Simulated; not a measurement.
## Notes on ThB$_{6}$

```yaml
crystal:
  lattice:
    - [4.06977, 0.00000, 0.00000]
    - [0.00000, 4.06977, 0.00000]
    - [0.00000, 0.00000, 4.06977]
  atoms:
    - { symbol: B, position: [0.19700, 0.50000, 0.50000] }
    - { symbol: B, position: [0.50000, 0.19700, 0.50000] }
    - { symbol: B, position: [0.80300, 0.50000, 0.50000] }
    - { symbol: B, position: [0.50000, 0.80300, 0.50000] }
    - { symbol: B, position: [0.50000, 0.50000, 0.19700] }
    - { symbol: B, position: [0.50000, 0.50000, 0.80300] }
    - { symbol: Th, position: [0.00000, 0.00000, 0.00000] }
```

Method: PBE, no spin polarisation; PAW, plane waves to 420 eV, 8×8×8 Γ-centred mesh, fermi-dirac occupations (width 0.1 eV), atoms fixed.

- Charges: Bader charges in e: Th +1.96, B -0.33. In the mean Th gives up most and B takes most.
- Electronic structure: It is a metal, with about 1.6 states/eV a cell as the mean within 0.25 eV of the Fermi level, mostly B p (39 %), Th f (36 %) and Th d (20 %).
- Formation energy: -0.48 eV an atom against the elements' usual phases (free molecules for gases, crystals otherwise, with no correction for O₂ or N₂), so it is bound against them; other compounds may still compete. Relaxing would lower it.
- Stress: The pressure is 6.1 GPa (compression positive), so with the atoms held at these fractions the cell would first expand.
- Forces: The largest is on B5 (and as large on other atoms): 0.07 eV/Å, components (0.00, 0.00, 0.07). It makes 180° with the line to a nearest neighbour, B6 at 1.60 Å, pointing away from it.

Origin: a database entry at a rescaled volume.

The run behind this (7 atoms in its input) took 46 s of wall time on one thread (processor not recorded). The program was a development build.
